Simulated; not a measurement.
Ti3Si (P6_3/mmc), random displacements

Method: DFT PBEsol, scalar-relativistic, plane waves, PAW. The runs took a 420 eV cutoff, a Γ-centred 12×12×10 mesh and Gaussian smearing (0.15 eV). No spin polarisation. Energies are free energies at this smearing, counted from the undisturbed cell; pressure is positive in compression.

The undisturbed cell (relaxed at this level; it needn't be the usual structure):

```
CELL_PARAMETERS angstrom
5.58381 0.00000 0.00000
-2.79190 4.83572 0.00000
0.00000 0.00000 4.47321
ATOMIC_POSITIONS crystal
Ti 0.34318 0.17159 0.75000
Ti 0.82841 0.17159 0.75000
Ti 0.82841 0.65682 0.75000
Ti 0.65682 0.82841 0.25000
Ti 0.17159 0.82841 0.25000
Ti 0.17159 0.34318 0.25000
Si 0.33333 0.66667 0.75000
Si 0.66667 0.33333 0.25000
```

The atoms are displaced (Å, in the unstrained cell):

| atom | ux | uy | uz |
| --- | --- | --- | --- |
| Ti1 | 0.032 | 0.079 | 0.063 |
| Ti2 | 0.154 | 0.073 | -0.194 |
| Ti3 | -0.251 | -0.135 | 0.164 |
| Ti4 | 0.044 | -0.025 | -0.002 |
| Ti5 | -0.047 | 0.140 | 0.260 |
| Ti6 | 0.080 | 0.035 | -0.203 |
| Si7 | 0.029 | -0.048 | -0.020 |
| Si8 | -0.042 | -0.119 | -0.067 |

Strain (Voigt, engineering shear): (-0.0160, -0.0164, 0.0344, -0.0432, 0.0013, -0.0384).

Question: What are the energy change, the stress and the forces?

Answer: ΔE = 177.3 meV/atom; stress (xx, yy, zz, yz, xz, xy; compression positive) (4.22, 6.53, -0.92, 2.32, 0.98, 5.17) GPa.
```
atom Fx (eV/Å) Fy Fz
 Ti1      -0.63  -1.49  -1.01
 Ti2      -1.46  -1.24   0.04
 Ti3       2.87   1.59  -0.36
 Ti4      -0.23   0.83   0.29
 Ti5      -0.31  -1.95  -0.63
 Ti6      -0.53   0.09   1.09
 Si7      -0.78   1.20  -0.22
 Si8       1.08   0.98   0.79
```

Cost: 1 run of about 13 core-minutes, on Arm Neoverse N1 (shared hosts).